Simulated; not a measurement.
Runs of the program on V. The structure is cubic, space group Im-3m (No. 229). The conventional cell has a = 3.029 Å, b = 3.029 Å, c = 3.029 Å, α = 90.00°, β = 90.00°, γ = 90.00°. V (site symmetry m-3m) has 8 V at 2.62 Å as nearest neighbours.

| level | U | gap on the mesh (eV) | pressure (GPa) | moment (μB) |
| --- | --- | --- | --- | --- |
| PBEsol+U | V d U = 4 eV | none | 21.4 | 1.86 |
| PBEsol | - | none | -12.1 | (a) |
| PBEsol+U | V d U = 6 eV | none | 55.9 | 2.71 |
| PBEsol+U | V d U = 2 eV | none | (b) | 0.63 |

Alike in all rows: task density of states; potentials or basis all-electron LAPW, scalar-relativistic; spin collinear, ferromagnetic start; cell as given; k mesh 12 × 12 × 12; cutoff (eV) 257; smearing fermi-dirac 0.05 eV; basis error allowed 0.001 eV/atom.

Task: Estimate the missing entries.

Result: (a) 0.00; (b) -8.5.

Caveats: the magnetic state may not be the lowest (some runs); U is the effective U less J, on atomic orbitals that reach past the spheres (some runs); the U is typed as a test and isn't derived for this compound (some runs); the starting moments weren't kept (some runs); the pressure on the cell as given is tens of GPa (some runs).

A gap of «none» marks a metal or a gap under the smearing width.

Runs at the PBE level aren't shown here.

Run times: 4 timed runs behind this took 9.9 to 88 s of wall time each, on 2 threads of Intel Xeon Platinum 8175M (Skylake/Cascade Lake). Launch command: `dft run input.yaml --threads 2 --pin off --max-ram 6144MiB --backend cpu --events-out ev --progress --plain --runs-dir out`. The hosts were shared with other jobs. The program was a development build.
